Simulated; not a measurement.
TaRu:

```
Ta Ru
1.0
     3.18700    0.00000    0.00000
     0.00000    3.18700    0.00000
     0.00000    0.00000    3.18700
Ta Ru
1 1
Direct
  0.50000 0.50000 0.50000
  0.00000 0.00000 0.00000
```

- Program: an electronic-structure code
- Task: relaxation of cell and atoms
- Functional: HSE06
- Potentials or basis: built-in PAW
- Cutoff: 420 eV (not typed: the program's choice for these potentials)
- k mesh: 4 × 4 × 4
- Occupations: fermi-dirac, width 0.05 eV
- Spin: no spin polarisation

At the start: volume 16.19 Å³/atom.

Task: How do energy, volume and symmetry change on relaxing?

Result: It ends after 5 steps and the volume is 15.52 Å³/atom (-4.1 %); space group Pm-3m (No. 221, to 0.05 Å).

Step by step:
```
step  energy change (eV)  largest force (eV/Å)  volume (Å³)
   1              0.0000                0.0000        32.37
   2             -0.0440                0.0000        31.27
   3             -0.0455                0.0000        31.03
   4             -0.0455                0.0000        31.05
   5             -0.0450                0.0000        31.05
```

Final structure:
```
CELL_PARAMETERS angstrom
3.14294 0.00000 0.00000
0.00000 3.14294 0.00000
0.00000 0.00000 3.14294
ATOMIC_POSITIONS crystal
Ta 0.50000 0.50000 0.50000
Ru 0.00000 0.00000 0.00000
```

Caveat: the k mesh is coarse (spacing up to 0.49 Å⁻¹), so the values aren't converged, least of all with exact exchange; the plane-wave basis is chosen anew once the cell has moved, so the energies of steps on either side of that aren't comparable; the PAW data sets come from PBE, with cores solved anew for the run's functional, which leaves a small shift of forces and pressure.

Cost: the HSE06 cell relaxation behind this (2 atoms in its input) took 34 s (wall time) on one NVIDIA H100 GPU, with 2 threads of AMD EPYC 7R13 (Zen 3). The host was shared, and the program was a development build.
